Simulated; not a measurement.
Level of theory: DFT PBE, scalar-relativistic, plane waves, PAW. All cells share a 420 eV cutoff and Γ-centred k meshes spaced at most about 0.3 Å⁻¹ (about 0.25 or finer for metals, 2π included). No spin polarisation in the final relaxations.

Temperature and zero-point effects are left out. Lower structures may exist.

Question: Which of these relaxed structures of TiSeS is the lowest in energy?
A.

```cif
data_structure
_symmetry_space_group_name_H-M 'P3m1'
_symmetry_Int_Tables_number 156
_cell_length_a 3.4780
_cell_length_b 3.4780
_cell_length_c 6.7164
_cell_angle_alpha 90.000
_cell_angle_beta 90.000
_cell_angle_gamma 120.000
_cell_volume 70.36
loop_
_atom_site_label
_atom_site_type_symbol
_atom_site_symmetry_multiplicity
_atom_site_Wyckoff_symbol
_atom_site_fract_x
_atom_site_fract_y
_atom_site_fract_z
_atom_site_occupancy
Ti1 Ti 1 b 0.33333 0.66667 0.98580 1
Se1 Se 1 c 0.66667 0.33333 0.22755 1
S1 S 1 a 0.00000 0.00000 0.78665 1
```

B.

```cif
data_structure
_symmetry_space_group_name_H-M 'P4mm'
_symmetry_Int_Tables_number 99
_cell_length_a 3.6389
_cell_length_b 3.6389
_cell_length_c 4.7887
_cell_angle_alpha 90.000
_cell_angle_beta 90.000
_cell_angle_gamma 90.000
_cell_volume 63.41
loop_
_atom_site_label
_atom_site_type_symbol
_atom_site_symmetry_multiplicity
_atom_site_Wyckoff_symbol
_atom_site_fract_x
_atom_site_fract_y
_atom_site_fract_z
_atom_site_occupancy
Ti1 Ti 1 a 0.00000 0.00000 0.90876 1
Se1 Se 1 b 0.50000 0.50000 0.78744 1
S1 S 1 a 0.00000 0.00000 0.35313 1
```

Answer: A. It has space group P3m1 (No. 156); the next, B, with space group P4mm (No. 99), lies 0.37 eV/atom higher. Counting S or Se atoms around Ti (for each partner element, those within 1.25 times its shortest distance or 1.15 times the sum of covalent radii, where it is the nearest in units of that sum or under 1.3; a plus sign parts groups by distance over the sum of covalent radii), the lowest has Ti 6 and the next has Ti 1+5.

No dispersion correction is applied, so the spacing and binding between layers, chains or molecules are poorly described (P3m1), and this can change margins and order among such cells. The P3m1 cell at 23.5 Å³/atom was relaxed from a Materials Project cell. Cells relaxed within their symmetry can be saddle points. Some candidate types were left out of the draw beforehand, so a known form may be missing.

Timing: of two of the runs behind this (PBE cell relaxation; inputs of 3 atoms), the shorter needed 73 s of wall time and the longer 3.1 min, on one thread of Intel Xeon at 2.7 GHz. Launch command: `dft run input.yaml --threads 1 --pin off --max-ram 2560MiB --backend cpu --events-out ev --progress --plain --runs-dir out`. The hosts were shared, and the program was a development build.
